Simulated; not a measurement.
# TiPt (Pm-3m): settings compared, part 2 of 2

## Step 3: Relaxation of cell and atoms, PBEsol+D4

input.yaml

```yaml
crystal:
  lattice:
    - [3.192, 0.0, 0.0]
    - [0.0, 3.192, 0.0]
    - [0.0, 0.0, 3.192]
  atoms:
    - { symbol: Pt, position: [0.0, 0.0, 0.0] }
    - { symbol: Ti, position: [0.5, 0.5, 0.5] }
hamiltonian:
  xc: pbesol
  pseudopotentials: { kind: paw }
  dispersion: d4
kpoints:
  mp_grid: { grid: [8, 8, 8] }
scf:
  occupations: { method: fermi_dirac, width: 0.05 }
output:
  forces: true
  stress: true
  eigenvalues: true
relax:
  f_tol: 0.01
  max_steps: 40
  cell: { stress_tol: 0.05 }
```

Potentials or basis: built-in PAW.

On the command line:

```console
> dft run input.yaml --threads 2 --pin off --max-ram 5632MiB --backend cpu --events-out ev --progress --plain --runs-dir out
```

Wall time 11 s (2 threads of Intel Xeon at 2.50GHz (Skylake/Cascade Lake), shared host); peak memory 0.36 GiB.

It converged, with:

```yaml
Free_energy: -14859.8374 eV
Relaxed_volume: 15.29 Å³/atom
Relaxed_cell: a = 3.127 Å, b = 3.127 Å, c = 3.127 Å, α = 90.00°, β = 90.00°, γ = 90.00°
Space_group_after_relaxing_to_0.05_Å: Pm-3m (No. 221)
Energy_gained_by_relaxing: 35.8 meV/atom
Ionic_steps: 4
Pressure_after_relaxing: 0.0 GPa
Band_gap_on_the_k_mesh: none (metal or under the smearing width)
```

Step by step:
| step | energy change (eV) | largest force (eV/Å) | volume (Å³) |
| --- | --- | --- | --- |
| 1 | 0.0000 | 0.0000 | 32.52 |
| 2 | -0.0704 | 0.0000 | 30.86 |
| 3 | -0.0722 | 0.0000 | 30.59 |
| 4 | -0.0716 | 0.0000 | 30.59 |

Final structure:
```xyz
2
Lattice="3.1273 0.0000 0.0000 0.0000 3.1273 0.0000 0.0000 0.0000 3.1273" Properties=species:S:1:pos:R:3 pbc="T T T"
Pt    0.0000    0.0000    0.0000
Ti    1.5637    1.5637    1.5637
```

Levels at points of the mesh, in eV from the Fermi level:
| k point | band 13 | band 14 | band 15 | band 16 | band 17 | band 18 |
| --- | --- | --- | --- | --- | --- | --- |
| (0.00, 0.00, 0.00) | -3.18 | -3.18 | 0.68 | 0.68 | 2.42 | 2.42 |
| (0.00, 0.00, -0.50) | -3.60 | -2.57 | -1.17 | -0.70 | 0.15 | 0.15 |
| (0.00, -0.50, -0.50) | -1.55 | -0.88 | 0.00 | 0.00 | 1.11 | 2.32 |
| (-0.50, -0.50, -0.50) | -2.13 | -2.13 | -1.47 | -1.47 | 2.39 | 2.39 |

Caveat: the plane-wave basis is chosen anew once the cell has moved, so the energies of steps on either side of that aren't comparable; pairwise dispersion overbinds metals, which lowers pressure and volume; the PAW data sets come from PBE, with cores solved anew for the run's functional, which leaves a small shift of forces and pressure.

## Step 4: Relaxation of cell and atoms, RPBE+D3(BJ)

Changes to input.yaml since step 3:

```diff
@@ -9,5 +9,5 @@
 hamiltonian:
-  xc: pbesol
+  xc: rpbe
   pseudopotentials: { kind: paw }
-  dispersion: d4
+  dispersion: d3bj
 kpoints:
```

Potentials or basis: built-in PAW.

On the command line:

```console
> dft run input.yaml --threads 2 --pin off --max-ram 5632MiB --backend cpu --events-out ev --progress --plain --runs-dir out
```

The log of the run:

```text
Warning: RAYON_NUM_THREADS=2 ignored (pool sized by the plan → 2); use --threads N
Engine: dft, x86_64-unknown-linux-gnu
Pseudopotentials: kind: paw
Pseudopotential: Pt, paw, valence charge 18, recommended cutoff 420 eV (normal), Pt.paw
Pseudopotential: Ti, paw, valence charge 12, recommended cutoff 420 eV (normal), Ti.paw
Functional definition: RPBE
  parameter kappa = 0.804
  parameter beta = 0.06672455060314922
  exchange = rpbe_x(kappa = kappa, mu = beta*pi^2/3)
  correlation = pbe_c(beta = beta)
Crystal: 2 atoms, lattice volume = 32.523 Å³
Basis set: ecut = 420 eV, 619 PW (Γ), exchange–correlation on 48×48×48 points (8 copies of the dense FFT grid, shifted against one another)
Bands: 19, of which v1, the nominal top of the filled ones, is band 15 counted from 1 (14 counted from 0)
Symmetry: 48 space group operations
Space group: Pm-3m (ITA 221), of the structure as read, at distance tolerance 3.2e-5 Å
k-points: 35 of 512
Non-local potential: Pt, projectors of the file, l = 0: 3, l = 1: 2, l = 2: 2, l = 3: 1
Non-local potential: Ti, projectors of the file, l = 0: 3, l = 1: 2, l = 2: 3, l = 3: 1
PAW form: soft (Blöchl's): semilocal exchange-correlation on the pseudo side does not see the compensation charge
[... 122 lines left out ...]
--- Per-component energies (eV) ---
  E_band       = -193.882284
  E_kinetic    = 924.787453
  E_local      = -2059.964690  (includes V_loc(G=0)·N_el)
  E_nonlocal   = 204.928926
  E_hartree    = 815.103280
  E_xc         = -365.544444
  E_vxc        = -432.689163  (∫ρ·V_xc dr)
  E_paw        = -10520.873712  (= ΣΔE_a)
  E_vpaw       = -461.151710  (= ΣTr[D̂ρ^β])
  E_aug_tail   = 0.000339  (compensation charges beyond the density's cutoff)
  E_ewald      = -4039.768740
  E_disp       = -9.579336  (pairwise vdW)
  E_core_change = -0.089591  (= ΣΔE_core)
  E_smearing   = -0.026100  (= −TS)
  E_closure    = 0.000000  (closes the sum)
  Σ components = -15051.026614   (vs F -15051.026614, Δ=0.00e0)
--- Forces (eV/Å), atoms counted from 1 ---
  atom   1  Pt     0.00000000    -0.00000000     0.00000000
  atom   2  Ti     0.00000000     0.00000000    -0.00000000
  max |Σ_I F_I| component: 3.58e-29 eV/Å
--- Stress (GPa, compression-positive) ---
        0.000388      -0.000000      -0.000000
       -0.000000       0.000388      -0.000000
       -0.000000      -0.000000       0.000388
  P = ⅓ Tr σ = 0.0004 GPa (0.004 kbar)
--- Band table (eV; the first three rows and the last of 35) ---
  k-point 0: bands = ["-75.9311", "-33.8368", "-30.1756", "-30.1756", "-30.1756", "-9.9287", "-9.9287", "-9.9287", "13.5675", "16.2123", "16.2123", "19.8066", "19.8066", "19.8066", "24.3518", "24.3518", "26.4869", "26.4869", "26.4869"]
  k-point 1: bands = ["-75.9305", "-33.8356", "-30.1876", "-30.1739", "-30.1739", "-9.9815", "-9.9279", "-9.9279", "13.9251", "16.3566", "16.4833", "19.7284", "19.7284", "19.8990", "24.0296", "24.4548", "25.8521", "25.8521", "26.3143"]
  k-point 2: bands = ["-75.9291", "-33.8329", "-30.2164", "-30.1697", "-30.1697", "-10.1072", "-9.9262", "-9.9262", "14.8734", "16.7507", "17.2355", "19.5508", "19.5508", "20.1416", "23.2252", "24.5615", "24.7553", "24.7553", "25.8822"]
  k-point 34: bands = ["-75.9195", "-33.7393", "-30.2682", "-30.2682", "-30.2682", "-10.2027", "-10.2027", "-10.2027", "17.7178", "17.7178", "17.7178", "20.9651", "20.9651", "20.9651", "21.9132", "21.9132", "26.4408", "26.4408", "28.7899"]
--- Relaxed structure (6 steps of the walk, 6 accepted, 2 SCFs on fresh bases) ---
  F+E_penalty+E_count = -15051.02661430 eV   max|allowed force component| = 1.578e-29 eV/Å   (the final SCF, on the basis selected at the relaxed cell)
  cell:  # Å, volume = 26.5699 Å³
    - [2.983983296812105, -9.579495296301096e-35, 3.229945010899426e-34]
    - [-9.579495296301096e-35, 2.983983296812105, 0.0]
    - [3.229945010899426e-34, 0.0, 2.983983296812105]
  atoms:
    - { symbol: Pt, position: [-7.0880737641743235e-47, -4.572950815596338e-48, 1.6089640303986474e-34] }
    - { symbol: Ti, position: [0.5000000000000001, 0.5000000000000001, 0.5000000000000001] }
```

It took 15 s on 2 threads of Intel Xeon at 2.50GHz (Skylake/Cascade Lake), shared host; peak memory 0.36 GiB.

Results:

```yaml
Free_energy: -15051.0266 eV
Relaxed_volume: 13.28 Å³/atom
Relaxed_cell: a = 2.984 Å, b = 2.984 Å, c = 2.984 Å, α = 90.00°, β = 90.00°, γ = 90.00°
Space_group_after_relaxing_to_0.05_Å: Pm-3m (No. 221)
Energy_gained_by_relaxing: 458.9 meV/atom
Ionic_steps: 8
Pressure_after_relaxing: 0.0 GPa
Band_gap_on_the_k_mesh: none (metal or under the smearing width)
```

The path:
```
step  energy change (eV)  largest force (eV/Å)  volume (Å³)
   1              0.0000                0.0000        32.52
   2             -0.8525                0.0000        27.99
   3             -0.9103                0.0000        26.01
   4             -0.9217                0.0000        26.57
   5             -0.9217                0.0000        26.56
   6             -0.9178                0.0000        26.56
   7             -0.9177                0.0000        26.57
   8             -0.9177                0.0000        26.57
```

Final structure:
```
CELL_PARAMETERS angstrom
2.98398 0.00000 0.00000
0.00000 2.98398 0.00000
0.00000 0.00000 2.98398
ATOMIC_POSITIONS crystal
Pt 0.00000 0.00000 0.00000
Ti 0.50000 0.50000 0.50000
```

Levels at points of the mesh, in eV from the Fermi level:
```tsv
k point	band 12	band 13	band 14	band 15	band 16	band 17	band 18	band 19
(0.00, 0.00, 0.00)	-3.78	-3.78	-3.78	0.77	0.77	2.90	2.90	2.90
(0.00, 0.00, -0.50)	-4.26	-4.26	-3.03	-1.64	-0.60	0.06	0.06	1.63
(0.00, -0.50, -0.50)	-5.40	-1.77	-0.93	0.04	0.04	1.30	2.76	3.27
(-0.50, -0.50, -0.50)	-2.62	-2.62	-2.62	-1.67	-1.67	2.86	2.86	5.21
```

Caveat: the volume moved by over 15 %; the plane-wave basis is chosen anew once the cell has moved, so the energies of steps on either side of that aren't comparable; the volume moved by -18 % from the deposited cell, more than functionals usually miss; pairwise dispersion overbinds metals, which lowers pressure and volume; the PAW data sets come from PBE, with cores solved anew for the run's functional, which leaves a small shift of forces and pressure. The run has no spin-orbit coupling, so splittings on Pt are missing.

## Step 5: Relaxation of cell and atoms, RPBE+D4

Changes to input.yaml since step 4:

```diff
@@ -11,3 +11,3 @@
   pseudopotentials: { kind: paw }
-  dispersion: d3bj
+  dispersion: d4
 kpoints:
@@ -20,2 +20,6 @@
   eigenvalues: true
+  write_density: true
+  write_potential: true
+  elf: true
+  volumetric_format: npy
 relax:
```

On the command line:

```console
> dft run input.yaml --threads 2 --pin off --max-ram 5632MiB --backend cpu --events-out ev --progress --plain --runs-dir out
```

Wall time 15 s (2 threads of Intel Xeon at 2.50GHz (Skylake/Cascade Lake), shared host); peak memory 0.36 GiB.

Results (log left out):

* Free energy: -15044.0643 eV
* Relaxed volume: 15.70 Å³/atom
* Relaxed cell: a = 3.155 Å, b = 3.155 Å, c = 3.155 Å, α = 90.00°, β = 90.00°, γ = 90.00°
* Space group after relaxing (to 0.05 Å): Pm-3m (No. 221)
* Energy gained by relaxing: 11.2 meV/atom
* Ionic steps: 6
* Pressure after relaxing: 0.0 GPa
* Band gap on the k mesh: none (metal or under the smearing width)

Step by step:
| step | energy change (eV) | largest force (eV/Å) | volume (Å³) |
| --- | --- | --- | --- |
| 1 | 0.0000 | 0.0000 | 32.52 |
| 2 | -0.0227 | 0.0000 | 31.50 |
| 3 | -0.0229 | 0.0000 | 31.39 |
| 4 | -0.0225 | 0.0000 | 31.39 |
| 5 | -0.0225 | 0.0000 | 31.40 |
| 6 | -0.0225 | 0.0000 | 31.40 |

Final structure:
```cif
data_structure
_symmetry_space_group_name_H-M 'P 1'
_symmetry_Int_Tables_number 1
_cell_length_a 3.1548
_cell_length_b 3.1548
_cell_length_c 3.1548
_cell_angle_alpha 90.000
_cell_angle_beta 90.000
_cell_angle_gamma 90.000
_cell_volume 31.40
loop_
_atom_site_label
_atom_site_type_symbol
_atom_site_fract_x
_atom_site_fract_y
_atom_site_fract_z
_atom_site_occupancy
Pt1 Pt 0.00000 0.00000 0.00000 1
Ti1 Ti 0.50000 0.50000 0.50000 1
```

Levels at points of the mesh, in eV from the Fermi level:
| k point | band 12 | band 13 | band 14 | band 15 | band 16 | band 17 | band 18 | band 19 |
| --- | --- | --- | --- | --- | --- | --- | --- | --- |
| (0.00, 0.00, 0.00) | -3.09 | -3.09 | -3.09 | 0.67 | 0.67 | 2.30 | 2.30 | 2.30 |
| (0.00, 0.00, -0.50) | -3.51 | -3.51 | -2.52 | -1.08 | -0.71 | 0.16 | 0.16 | 1.39 |
| (0.00, -0.50, -0.50) | -4.34 | -1.54 | -0.87 | 0.01 | 0.01 | 1.08 | 2.24 | 2.54 |
| (-0.50, -0.50, -0.50) | -2.03 | -2.03 | -2.03 | -1.47 | -1.47 | 2.30 | 2.30 | 4.11 |

Caveat: the plane-wave basis is chosen anew once the cell has moved, so the energies of steps on either side of that aren't comparable; pairwise dispersion overbinds metals, which lowers pressure and volume; the PAW data sets come from PBE, with cores solved anew for the run's functional, which leaves a small shift of forces and pressure. Spin-orbit coupling is left out, which matters for the levels of Pt.

## Step 6: Overview

```tsv
level	gap on the mesh (eV)	pressure (GPa)	relaxed volume (Å³/atom)
RPBE	none	0.0	16.43
PBEsol+D4	none	0.0	15.29
RPBE+D3(BJ)	none	0.0	13.28
RPBE+D4	none	0.0	15.70
```

Alike in all rows: task relaxation of cell and atoms; potentials or basis built-in PAW; no spin polarisation; cell relaxed; k mesh 8 × 8 × 8; cutoff (eV) 420; smearing fermi-dirac 0.05 eV.

Caveats: the plane-wave basis is chosen anew once the cell has moved, so the energies of steps on either side of that aren't comparable; the PAW data sets come from PBE, with cores solved anew for the run's functional, which leaves a small shift of forces and pressure; pairwise dispersion overbinds metals, which lowers pressure and volume (some runs); the volume moved by over 15 % (some runs); the volume moved by -18 % from the deposited cell, more than functionals usually miss (some runs).

Absolute energies hang on the potentials; compare differences alone.
